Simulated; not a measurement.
# CdRh2O4: reading a single point

```
CELL_PARAMETERS angstrom
0.00000 4.32691 4.32691
4.32691 0.00000 4.32691
4.32691 4.32691 0.00000
ATOMIC_POSITIONS crystal
Cd 0.00000 0.00000 0.00000
Cd 0.25000 0.25000 0.25000
Rh 0.62500 0.62500 0.62500
Rh 0.12500 0.62500 0.62500
Rh 0.62500 0.62500 0.12500
Rh 0.62500 0.12500 0.62500
O 0.39120 0.39120 0.39120
O 0.42360 0.85880 0.85880
O 0.39120 0.39120 0.82640
O 0.85880 0.42360 0.85880
O 0.82640 0.39120 0.39120
O 0.85880 0.85880 0.85880
O 0.39120 0.82640 0.39120
O 0.85880 0.85880 0.42360
```

The numbers come from plane-wave PAW DFT: PBE, no spin polarisation, 420 eV, 5×5×5 Γ-centred k points, fermi-dirac occupations (width 0.1 eV). Nothing was relaxed.

(1) What does the stress say?

(2) Which atom feels the largest force, and which way?

(3) Is there a gap, and of what kind?

(4) What is the character of the valence top and the conduction bottom?

Origin: a database entry at a rescaled volume. Caveats: atoms or cell far from equilibrium.

Answers

(1) The pressure is 14.7 GPa (compression positive), so with the atoms held at these fractions the cell would first expand.

(2) The largest is on O7 (and as large on other atoms): 0.33 eV/Å, components (0.19, 0.19, 0.19). It makes 60° with the line to a nearest neighbour, Rh4 at 2.03 Å.

(3) The gap is 0.92 eV, indirect (the least direct gap found is 0.94 eV). A semilocal functional usually gives too small a gap.

(4) Within 0.7 eV of the edges, the states project mainly on Rh d (77 %) and O p (20 %) below the gap and on Rh d (51 %), O p (18 %) and Cd s (14 %) above it.

Run time: the run behind this (14 atoms in its input) took 2.1 min (wall time) on one thread (processor not recorded). The program was a development build.
